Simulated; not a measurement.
Runs of the program on HfB2. It takes space group P6/mmm (No. 191, hexagonal). Conventional cell: a = 3.140 Å, b = 3.140 Å, c = 3.480 Å, α = 90.00°, β = 90.00°, γ = 120.00°. Around Hf (site symmetry 6/mmm) lie 12 B at 2.51 Å. B (site symmetry -6m2) has 3 B at 1.81 Å as nearest neighbours.

```tsv
task	level	cell	cutoff (eV)	basis error allowed	gap on the mesh (eV)	pressure (GPa)	V0 of scaled cells (Å³/atom)	B0 (GPa)
band structure	PBEsol	as given	260	0.002 eV/atom	-	-4.3	-	-
equation of state	r2SCAN	as given	-	0.002 eV/atom	-	-	(b)	258
equation of state	LDA	as given	-	0.002 eV/atom	-	-	(c)	(a)
single point	PBEsol	atoms moved at random, drawn with an rms of 0.05 Å	305	0.001 eV/atom	none	-3.5	-	-
equation of state	PBEsol	as given	-	0.001 eV/atom	-	-	9.74	262
single point	PBEsol	as given	287	0.001 eV/atom	none	-4.3	-	-
band structure	r2SCAN	as given	260	0.002 eV/atom	-	-0.6	-	-
band structure	PBE	as given	260	0.002 eV/atom	-	1.5	-	-
band structure	LDA	as given	263	0.002 eV/atom	-	-10.1	-	-
```

Alike in all rows: potentials or basis all-electron LAPW, scalar-relativistic; no spin polarisation; k mesh 10 × 10 × 8; smearing fermi-dirac 0.05 eV.

Fill in the values left out.

(a) 275; (b) 9.88; (c) 9.52.

Caveats: spin-orbit coupling is left out, which moves the levels of the heavy elements (some runs); the cell was scaled at fixed shape and fractional positions, which overstates the stiffness of a crystal with free parameters, most of all of layers and chains (some runs).

A k mesh can miss the band edges, and the runs leave out spin-orbit coupling on Hf.

A gap of «none» marks a metal or a gap under the smearing width.

Run times: 9 timed runs behind this (inputs of 3 atoms) needed 7.9 to 81 s of wall time each (median 12 s), on 2 threads of Arm Neoverse V1 or Arm Neoverse V2. Among them: PBE band structure, 10 s; LDA band structure, 10 s; r2SCAN band structure, 12 s; PBEsol single point (2 runs), 7.9 to 81 s each; PBEsol equation of state, 51 s; r2SCAN equation of state, 55 s. The times give a sense of scale, and aren't a controlled comparison. The hosts were shared, and the program was a development build.
